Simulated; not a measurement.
## Field gradients at the nuclei of C

```xyz
4
Lattice="2.5033 0.0000 0.0000 -1.2517 2.1679 0.0000 0.0000 0.0000 4.1690" Properties=species:S:1:pos:R:3 pbc="T T T"
C     0.0000    1.4453    0.2618
C     1.2517    0.7226    2.3463
C     1.2517    0.7226    3.9071
C     0.0000    1.4453    1.8227
```

Atoms are numbered in the order listed.

Structure from Materials Project entry mp-47 (possibly hypothetical), not relaxed further.

Methods: DFT, PBE, all-electron PAW with datasets made for the crystal, scalar-relativistic; DFT, PBE, PAW with the program's default frozen-core files, scalar-relativistic.

For the crystal-made all-electron datasets (AE datasets): a Γ-centred 12×12×7 k mesh, Fermi–Dirac smearing of 0.01 eV, cutoff 540 eV (chosen by the program for this cell), no spin polarisation. PAW takes a cutoff of 420 eV at this cell. The runs share mesh, smearing and spin set-up.

Vzz is the principal value of largest size of the traceless field-gradient tensor, in 10²¹ V/m², and η = (Vxx − Vyy)/Vzz with |Vzz| ≥ |Vyy| ≥ |Vxx|.

```json
{"site": "C1", "site symmetry": "3m.", "Vzz (η), AE datasets": "0.31 (η = 0.00)", "Vzz (η), PAW": "0.31 (η = 0.00)"}
```

The Cartesian tensor at C1 from AE datasets, in 10²¹ V/m²:

```
-0.16  0.00  0.00
 0.00 -0.16  0.00
 0.00  0.00  0.31
```

Run times: of two timed runs behind this (inputs of 4 atoms), the shorter took 10 s of wall time and the longer 30 s, on one thread (processor not recorded). The program was a development build.
